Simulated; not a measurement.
All cells below were computed with PBE (plane-wave PAW, no spin polarisation, atoms fixed as given).

Problem. Which of them gave these results: no gap, pressure -1.3 GPa, largest force 0.31 eV/Å, largest positive Bader charge +0.14 e?
A.
Pa (420 eV, 13×13×13 mesh on the cell that ran, as a rule the primitive one, fermi-dirac 0.1 eV)
```cif
data_structure
_symmetry_space_group_name_H-M 'I4/mmm'
_symmetry_Int_Tables_number 139
_cell_length_a 3.9822
_cell_length_b 3.9822
_cell_length_c 3.2852
_cell_angle_alpha 90.000
_cell_angle_beta 90.000
_cell_angle_gamma 90.000
_cell_volume 52.10
loop_
_atom_site_label
_atom_site_type_symbol
_atom_site_symmetry_multiplicity
_atom_site_Wyckoff_symbol
_atom_site_fract_x
_atom_site_fract_y
_atom_site_fract_z
_atom_site_occupancy
Pa1 Pa 2 a 0.00000 0.00000 0.00000 1
```
B.
CuTe (420 eV, 8×6×4 mesh on the cell that ran, as a rule the primitive one, methfessel-paxton 0.0124 eV)
```cif
data_structure
_symmetry_space_group_name_H-M 'Pmmn:1'
_symmetry_Int_Tables_number 59
_cell_length_a 3.1945
_cell_length_b 4.1432
_cell_length_c 7.0430
_cell_angle_alpha 90.000
_cell_angle_beta 90.000
_cell_angle_gamma 90.000
_cell_volume 93.22
loop_
_atom_site_label
_atom_site_type_symbol
_atom_site_symmetry_multiplicity
_atom_site_Wyckoff_symbol
_atom_site_fract_x
_atom_site_fract_y
_atom_site_fract_z
_atom_site_occupancy
Cu1 Cu 2 b 0.00000 0.50000 0.45270 1
Te1 Te 2 a 0.00000 0.00000 0.22130 1
```
C.
YMgGa (420 eV, 6×6×8 mesh on the cell that ran, as a rule the primitive one, fermi-dirac 0.1 eV)
```cif
data_structure
_symmetry_space_group_name_H-M 'P-62m'
_symmetry_Int_Tables_number 189
_cell_length_a 7.3200
_cell_length_b 7.3200
_cell_length_c 4.4516
_cell_angle_alpha 90.000
_cell_angle_beta 90.000
_cell_angle_gamma 120.000
_cell_volume 206.57
loop_
_atom_site_label
_atom_site_type_symbol
_atom_site_symmetry_multiplicity
_atom_site_Wyckoff_symbol
_atom_site_fract_x
_atom_site_fract_y
_atom_site_fract_z
_atom_site_occupancy
Y1 Y 3 g 0.00000 0.42692 0.50000 1
Ga1 Ga 2 c 0.66667 0.33333 0.00000 1
Ga2 Ga 1 b 0.00000 0.00000 0.50000 1
Mg1 Mg 3 f 0.00000 0.75570 0.00000 1
```

Solution. B. The others gave YMgGa: no gap, -0.6 GPa; Pa: no gap, -4.2 GPa.

Origins: CuTe, a database entry at a rescaled volume; YMgGa, a database entry at a rescaled volume; Pa, a database entry at a rescaled volume. Caveats for one or more cells: many states at the Fermi level without spin polarisation, so a magnetic state may lie lower.

Timing: 3 timed runs behind this took 6.6 to 96 s of wall time each, on one thread (processor not recorded). The program was a development build.
